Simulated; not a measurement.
Structure: Cs2PSe5 (P-1) from a database of computed structures, at its r2SCAN minimum. The symmetry is P-1 (No. 2, triclinic); a = 7.501 Å, b = 7.627 Å, c = 10.323 Å, α = 85.6°, β = 87.8°, γ = 85.2° in the conventional setting, 36.66 Å³ an atom. Cs is surrounded by 9 Se at 3.72–4.22 Å; Cs is surrounded by 9 Se at 3.65–4.12 Å; P is surrounded by 4 Se at 2.17–2.34 Å; Se is surrounded by 1 P at 2.17 Å and 4 Cs at 3.77–4.12 Å; Se is surrounded by 1 Se at 2.32 Å and 1 P at 2.34 Å and 3 Cs at 3.77–4.22 Å; Se is surrounded by 1 P at 2.17 Å and 4 Cs at 3.65–3.88 Å; Se is surrounded by 2 Se at 2.32–2.44 Å and 2 Cs at 3.81–3.84 Å; Se is surrounded by 1 P at 2.19 Å and 5 Cs at 3.73–3.96 Å.

```
CELL_PARAMETERS angstrom
7.50093 0.00205 0.00621
0.63178 7.60072 -0.00506
0.39513 0.76724 10.28716
ATOMIC_POSITIONS crystal
Cs 0.79904 0.14087 0.63564
Cs 0.20096 0.85913 0.36436
Cs 0.22243 0.27873 0.96879
Cs 0.77757 0.72127 0.03121
P 0.24793 0.79154 0.77902
P 0.75207 0.20846 0.22098
Se 0.97911 0.32577 0.29198
Se 0.50397 0.59683 0.75852
Se 0.30066 0.04090 0.67590
Se 0.02089 0.67423 0.70802
Se 0.59435 0.60489 0.54118
Se 0.40565 0.39511 0.45882
Se 0.26698 0.77450 0.99120
Se 0.69934 0.95910 0.32410
Se 0.73302 0.22550 0.00880
Se 0.49603 0.40317 0.24148
```

The questions ask for values computed with a PAW code on this geometry. (Simulation; no magnetic order is allowed.)

Question: Is there a gap with PBE, and of what kind?

Answer: The PBE gap is indirect, 1.55 eV (Y to T), below the direct gap of 1.64 eV at T.

Question: Estimate the gap with PBE+SOC on 4×4×4.

Answer: PBE+SOC gives an indirect gap of 1.54 eV, from Y to T; the least direct gap is 1.61 eV at T. The gap differs by -0.01 eV from PBE's.

Question: How does the gap change from PBE to r2SCAN (4×4×4)?

Answer: The r2SCAN gap is indirect, 1.82 eV (Y to T), below the direct gap of 1.91 eV at T. The gap differs by +0.27 eV from PBE's.

Question: How does the gap change from PBE to PBE0 (2×2×2)?

Answer: With PBE0 the valence top lies at Y and the conduction bottom at T, 3.12 eV higher; the smallest vertical gap, at T, is 3.22 eV. The gap differs by +1.57 eV from PBE's.

Only the levels marked +SOC include spin-orbit coupling.

The meshes of the hybrids are coarse, so their gaps aren't converged to the digits shown.

Timing: 6 timed runs behind this (inputs of 16 atoms) took 26 s to 4.3 min of wall time each (median 49 s), on one NVIDIA H100 GPU, with 2 threads of AMD EPYC 7R13 (Zen 3). Among them: r2SCAN single point, 26 s; PBE band structure, 32 s; PBE relaxation, 48 s; r2SCAN relaxation, 50 s; PBE0 single point, 4.3 min. Each time covers all that its run computed. The hosts were shared, so the times are rough. The program was a development build.
